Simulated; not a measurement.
**LiBr (P6_3mc): zone-centre phonons and dielectric response**

Perturbation theory with PBEsol on the PBEsol cell, ground state and force constants on a 6×6×4 mesh. The values are computed, spin-unpolarised, and not measurements.

It is hexagonal, P6_3mc (No. 186); conventional cell a = 4.131 Å, c = 6.625 Å, 24.48 Å³ an atom. Li has 4 Br at 2.51–2.52 Å; Br has 4 Li at 2.51–2.52 Å.

```cif
data_structure
_symmetry_space_group_name_H-M 'P6_3mc'
_symmetry_Int_Tables_number 186
_cell_length_a 4.1309
_cell_length_b 4.1309
_cell_length_c 6.6247
_cell_angle_alpha 90.000
_cell_angle_beta 90.000
_cell_angle_gamma 120.000
_cell_volume 97.90
loop_
_atom_site_label
_atom_site_type_symbol
_atom_site_symmetry_multiplicity
_atom_site_Wyckoff_symbol
_atom_site_fract_x
_atom_site_fract_y
_atom_site_fract_z
_atom_site_occupancy
Li1 Li 2 b 0.66667 0.33333 0.87764 1
Br1 Br 2 b 0.66667 0.33333 0.49736 1
```

Optical modes without the longitudinal term:
```
ω (cm⁻¹)  degeneracy  IR intensity, summed over the level ((D/Å)²/amu)
      42           2                                              0.00
     112           1                                              0.00
     281           1                                              7.77
     292           2                                              0.00
     295           2                                             14.80
     337           1                                              0.00
```

All optical modes at Γ are real, from 42 to 337 cm⁻¹ without the longitudinal term; this says nothing of other wave vectors. With the long-range field the highest mode reaches 380 cm⁻¹. Of the real levels 2 are infrared active, the strongest at 295 cm⁻¹.

The clamped-ion dielectric constant comes out as 2.83 along x and y, 2.87 along z. With the ions relaxed, ε⁰ is 4.7 along x and y, 5.0 along z. Born charges, averaged over directions: Li +1.02, Br -1.02 e.

For comparison, on the r2SCAN cell the mean ε∞ is 2.65 with r2SCAN (ground state on 6×6×4; least gap 5.64 eV), 2.77 with PBE (ground state on 6×6×4; least gap 4.98 eV).

Spin-orbit coupling is left out.

Timing: 8 timed runs behind this took 8.1 s to 2 min of wall time each (median 22 s), on 2 threads of Arm Neoverse N1. Among them: PBE relaxation (4 atoms), 8.1 s; PBEsol relaxation (4 atoms), 8.5 s; PBE band structure (4 atoms), 14 s; r2SCAN single point (4 atoms), 21 s; r2SCAN relaxation (4 atoms), 23 s; PBEsol phonon run, 63 s. Launch command: `dft run input.yaml --threads 2 --pin off --max-ram 2211MiB --backend cpu --events-out ev --progress --plain --runs-dir out`. This isn't a like-for-like benchmark. The hosts were shared, and the program was a development build.
